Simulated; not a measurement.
**K4HgAs2: the band gap up the ladder of functionals**

One table from this session's results is given with a row withheld; the runs are named, their logs left out.

Code: an electronic-structure code. PAW datasets, plane waves. The values are computed, spin-unpolarised, and not measurements.

### The cell

The cell was relaxed beforehand with r2SCAN.

Space group R-3m (No. 166), trigonal; conventional cell a = 5.753 Å, c = 27.890 Å, 38.07 Å³ an atom. Near K stand 3 As at 3.45 Å and 3 Hg at 3.66 Å and 3 K at 3.86 Å; near K stand 4 As at 3.30–3.48 Å; near Hg stand 2 As at 2.49 Å and 6 K at 3.66 Å; near As stand 1 Hg at 2.49 Å and 7 K at 3.30–3.48 Å.

Structure file:

```
CELL_PARAMETERS angstrom
2.87656 1.66079 9.29668
-2.87656 1.66079 9.29668
0.00000 -3.32157 9.29668
ATOMIC_POSITIONS crystal
K 0.38862 0.38862 0.38862
K 0.61138 0.61138 0.61138
K 0.20734 0.20734 0.20734
K 0.79266 0.79266 0.79266
Hg 0.00000 0.00000 0.00000
As 0.08919 0.08919 0.08919
As 0.91081 0.91081 0.91081
```

Set-up of the first run:

File input.yaml:

```yaml
crystal:
  lattice:
    - [2.8765644779, 1.6607852756, 9.2966760297]
    - [-2.8765644779, 1.6607852756, 9.2966760297]
    - [0.0, -3.3215705513, 9.2966760297]
  atoms:
    - { symbol: K, position: [0.3886224848, 0.3886224848, 0.3886224848] }
    - { symbol: K, position: [0.6113775152, 0.6113775152, 0.6113775152] }
    - { symbol: K, position: [0.2073390724, 0.2073390724, 0.2073390724] }
    - { symbol: K, position: [0.7926609276, 0.7926609276, 0.7926609276] }
    - { symbol: Hg, position: [0.0, 0.0, 0.0] }
    - { symbol: As, position: [0.0891850281, 0.0891850281, 0.0891850281] }
    - { symbol: As, position: [0.9108149719, 0.9108149719, 0.9108149719] }
kpoints:
  mp_grid: { grid: [6, 6, 6] }
  band_path:
    path:
      - [[0.0, 0.0, 0.0], [0.5, 0.5, 0.5], [0.8120578067187, 0.1879421932813, 0.5]]
      - [[0.5, -0.1879421932813, 0.1879421932813], [0.5, 1.960534428535e-17, 9.028433720676e-17], [0.0, 0.0, 0.0], [0.3439710966407, -0.3439710966407, -2.178774879503e-35]]
      - [[0.6560289033593, -3.146830435071e-17, 0.3439710966407], [0.5, -3.146830435071e-17, 0.5], [0.0, 0.0, 0.0]]
    npoints: 10
hamiltonian:
  xc: pbe
scf:
  occupations: { method: fermi_dirac, width: 0.02 }
  n_extra_bands: 5
output:
  forces: true
  stress: true
  eigenvalues: true
```

On the command line:

```sh
dft run input.yaml --threads 2 --pin off --max-ram 29491MiB --backend cpu --events-out ev --progress --plain --runs-dir out
```

Steps of the session up to this table: PBE bands along the symmetry lines; r2SCAN; Single point with HSE06; Single point with PBE+SOC; PBE0 at the same geometry.

One of the session's tables, all rows but one given; the rest of the session is left out.

| level | gap (eV) |
| --- | --- |
| PBE | ? |
| r2SCAN | 1.09 |
| HSE06 | 1.36 |
| PBE+SOC | 0.75 |
| PBE0 | 1.98 |

**Question.** Estimate the row for PBE.

The run gave: gap (eV): 0.77. In the column «gap (eV)» it lies between PBE+SOC (0.75) and r2SCAN (1.09).

Meshes: PBE 6×6×6, r2SCAN 6×6×6, HSE06 4×4×4, PBE+SOC 6×6×6, PBE0 4×4×4

What this shows: PBE+SOC gives the least gap, 0.75 eV, and PBE0 the largest, 1.98 eV. PBE reaches 56 % of the HSE06 value, and r2SCAN 80 %. PBE0 lies 0.62 eV above HSE06, which differs from it by screening the long-range exchange. The levels disagree on whether the gap is direct.

Limits of these values: Warnings in the runs' records: stress exchange threshold loose, stress scf threshold loose.

Timing: 5 timed runs behind this (inputs of 7 atoms) needed 11 s to 1.8 min of wall time each (median 21 s), on 2 threads of AMD EPYC 7R13 (Zen 3), plus one NVIDIA H100 GPU for 3 of the runs. Of these: PBE band structure, 16 s on 2 threads; r2SCAN single point, 21 s on 2 threads; PBE0 single point, 71 s on one NVIDIA H100 GPU, with 2 threads; HSE06 single point, 1.8 min on one NVIDIA H100 GPU, with 2 threads. The times give a sense of scale, and aren't a controlled comparison. The hosts were shared with other jobs. The program was a development build.
